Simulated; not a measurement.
## La2NiO4

The computed numbers are results of PBE+U (U_eff = 6.2 eV on Ni 3d), scalar-relativistic (collinear spin) in a plane-wave PAW code at 420 eV, 10×10×10 k-mesh, Gaussian smearing of 0.05 eV. The datasets are the program's generated set soft_2.

```xyz
7
Lattice="-1.9710 1.9710 6.2637 1.9710 -1.9710 6.2637 1.9710 1.9710 -6.2637" Properties=species:S:1:pos:R:3 pbc="T T T"
La    0.0000    0.0000    4.5526
La    0.0000    0.0000    7.9748
Ni    0.0000    0.0000    0.0000
O     0.0000    1.9710    0.0000
O     1.9710    0.0000    0.0000
O     0.0000    0.0000    2.2508
O     0.0000    0.0000   10.2767
```

The chain of runs began from a cell as deposited in COD, expanded in volume.

Magnetic state: ferromagnetic, site spin moments Ni 1.68; O 0.07 μB.

The cell is relaxed to zero pressure at this level.

Elastic constants come from the stress of slightly strained cells with relaxed atoms, in GPa, Voigt order xx, yy, zz, yz, xz, xy in the Cartesian frame of the vectors above.

```
251.7  54.9  98.3   0.0   0.0   0.0
 54.9 251.7  98.3   0.0   0.0   0.0
 98.3  98.3 264.2   0.0   0.0   0.0
  0.0   0.0   0.0  61.5   0.0   0.0
  0.0   0.0   0.0   0.0  61.5   0.0
  0.0   0.0   0.0   0.0   0.0  49.2
```

Problem. Work out the Voigt, Reuss and Hill moduli.

Solution. Voigt: K = (C11 + C22 + C33 + 2(C12 + C13 + C23))/9 = 141 GPa, G = (C11 + C22 + C33 − C12 − C13 − C23 + 3(C44 + C55 + C66))/15 = 69 GPa. Reuss, from the compliances S = C⁻¹: K = 140 GPa, G = 65 GPa. Hill means: K = 140 GPa, G = 67 GPa.

Problem. And Young's modulus, Poisson's ratio, Pugh's ratio and the anisotropy?

Solution. E = 9KG/(3K + G) = 173 GPa, ν = (3K − 2G)/(6K + 2G) = 0.29, K/G = 2.10 (over the 1.75 that Pugh's rule, made for metals, takes as the line between brittle and ductile), universal anisotropy index 5G_V/G_R + K_V/K_R − 6 = 0.29. The eigenvalues of C are 49, 62, 62, 145, 197, 426 GPa, all positive.

Problem. What sound velocities and Debye temperature follow for a polycrystal?

Solution. With a density of 6.832 g/cm³ (mean mass 57.2 u, 13.91 Å³/atom), K = 140.4 and G = 67.0 GPa from the unrounded constants, v_l = √((K + 4G/3)/ρ) = 5800 m/s and v_t = √(G/ρ) = 3130 m/s. The mean [(1/v_l³ + 2/v_t³)/3]^(−1/3) is 3500 m/s, and θ_D = (ħ/k_B)(6π²/V)^(1/3) v_m ≈ 430 K, with V the volume an atom. This is the low-temperature, elastic estimate.

The equation of state, an independent route, gives B0 = 139 GPa; its match is the Reuss value, 140 GPa, which holds for uniform pressure.

Run time: 7.5 min on 4 threads of AMD EPYC 9R45 96-Core Processor (Zen 5), with other jobs on the host, peak memory 3 GiB.

With a Hubbard U or exact exchange the result depends on the state in which the open shell ends, and a lower one can't be excluded. Spin–orbit coupling, which matters for such heavy elements, is left out. Site moments are of spin, integrated over atomic spheres. No antiparallel order was tried.
